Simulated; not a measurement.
## KB5H8O12 — 39K NMR of the central transition

Cell: a Materials Project structure (computed, not necessarily an observed phase), taken as it stands.

Space group Aea2 (No. 41); a = 11.1770, b = 11.1991, c = 9.0876 Å.

```csv
site,Wyckoff,site symmetry,x,y,z
K,4a,..2,0.5000,0.0000,0.4928
B3,4a,..2,0.5000,0.0000,0.8948
B5,8b,1,0.6883,0.0955,0.8001
B9,8b,1,0.7047,0.4446,0.4857
H13,8b,1,0.4890,0.2593,0.2681
H17,8b,1,0.4800,0.1474,0.1607
H21,8b,1,0.6661,0.1742,0.2238
H25,8b,1,0.7463,0.3125,0.6267
O29,8b,1,0.5660,0.0860,0.7986
O33,8b,1,0.5828,0.4321,0.4903
O37,8b,1,0.7594,0.0261,0.8920
O41,8b,1,0.7441,0.1763,0.7100
O45,8b,1,0.7814,0.3810,0.5727
O49,8b,1,0.5202,0.1781,0.2499
```

One atom of each set is listed; the run and its k-mesh use a cell of 52 atoms with edges of 11.18, 7.21, 7.21 Å.

Level of theory: DFT, PBE, plane waves and PAW, scalar-relativistic, 420 eV cutoff, Γ-centred 2×3×3 k-points, Fermi–Dirac smearing 0.02 eV.

39K has I = 3/2 and Q = 60.30 mb (Pyykkö 2018); at 18.8 T its Larmor frequency is ν₀ = 37.4 MHz. Only the quadrupole interaction is simulated: positions count from each site's isotropic chemical shift, and shift anisotropy, dipolar and J coupling are left out.

Simulated pattern of one K site (static powder, Gaussian broadening 0.6 kHz):

(offset (kHz), height): (-22.17, 0), (-21.07, 1), (-19.96, 25), (-18.86, 34), (-17.75, 35), (-16.65, 36), (-15.54, 37), (-14.43, 39), (-13.33, 41), (-12.22, 43), (-11.12, 45), (-10.01, 48), (-8.91, 51), (-7.80, 55), (-6.70, 60), (-5.59, 68), (-4.49, 82), (-3.38, 99), (-2.27, 81), (-1.17, 76), (-0.06, 76), (1.04, 77), (2.15, 79), (3.25, 100), (4.36, 50), (5.46, 38), (6.57, 35), (7.68, 32), (8.78, 30), (9.89, 22), (10.99, 1), (12.10, 0)

**Question.** Which |C_Q| and η does the pattern imply?

**Answer.** The pattern spans 30.5 kHz before broadening and its centre of gravity is at -4.17 kHz, which fixes P_Q; the places of the horns and steps fix η. That gives P_Q = 2.50 MHz, |C_Q| = 2.31 MHz and η = 0.70. The sign of C_Q can't be read from the pattern.

The largest force is 0.3 eV/Å, so the atoms aren't at the calculated equilibrium and relaxing them would move these values.

Timing: the run behind this (52 atoms in its input) took 82 s on one thread of Intel Xeon Platinum 8375C (Ice Lake). The command was `dft run input.yaml --threads 1 --pin off --max-ram 2560MiB --backend cpu --events-out ev --progress --plain --runs-dir out`. The host was shared, and the program was a development build.
